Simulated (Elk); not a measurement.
**Momentum density of In (I4/mmm)**

```yaml
crystal:
  lattice:
    - [-1.62547, 1.62547, 2.47370]
    - [1.62547, -1.62547, 2.47370]
    - [1.62547, 1.62547, -2.47370]
  atoms:
    - { symbol: In, position: [0.00000, 0.00000, 0.00000] }
```

Conventional cell: a = 3.251 Å, b = 3.251 Å, c = 4.947 Å, α = 90.00°, β = 90.00°, γ = 90.00°. In (atom 1) is surrounded by 12 In at 3.25 to 3.38 Å.

Level of theory, where no other is named: LDA, all-electron APW+lo in Elk 11.2.3 with local patches, scalar-relativistic. k mesh 12×12×12, Fermi-Dirac smearing of 0.027 eV, RKmax 7.5. Cell and positions are as listed in the database, not relaxed.

The momentum density of the 19 electrons in bands (cores left out) is summed up to 8 bohr⁻¹ and integrated over planes: J(p) = ∬ ρ(p) d²p⊥, in electrons a cell per bohr⁻¹, impulse approximation, no correlation correction.

(1) What are the directional profiles (Cartesian directions)?

(2) How many electrons have |p| along the first direction under 4 bohr⁻¹?

## Answers

(1) 

```csv
p (bohr⁻¹),J[x],J[z]
0.00,5.938,5.873
0.25,5.667,5.680
0.50,4.971,4.911
0.75,3.673,3.710
1.00,3.253,3.255
1.25,2.974,2.972
1.50,2.624,2.596
1.75,2.166,2.194
2.00,1.754,1.777
2.25,1.397,1.386
2.50,1.081,1.065
2.75,0.792,0.789
3.00,0.573,0.580
3.25,0.418,0.421
3.50,0.301,0.298
3.75,0.213,0.212
4.00,0.150,0.151
```

(2) Twice the area under J[x] is 17.45 (the cutoff trims the planes, and the coarse grid in p adds an error of a per cent or so) of 19; the rest lies at higher momentum, in the tails that orthogonality to the cores and any tightly bound shells give, or beyond the cutoff.

Keep in mind: this read-out of Elk was held against a second program or published values on a few crystals only; momentum cutoff trims the tails of tight shells; anisotropy of a metal carries mesh noise.

Cost: the Elk run behind this took 75 s (wall time) on one thread of Arm Neoverse V1. Launch command: `OMP_NUM_THREADS=1 elk`. The host was shared with other jobs.
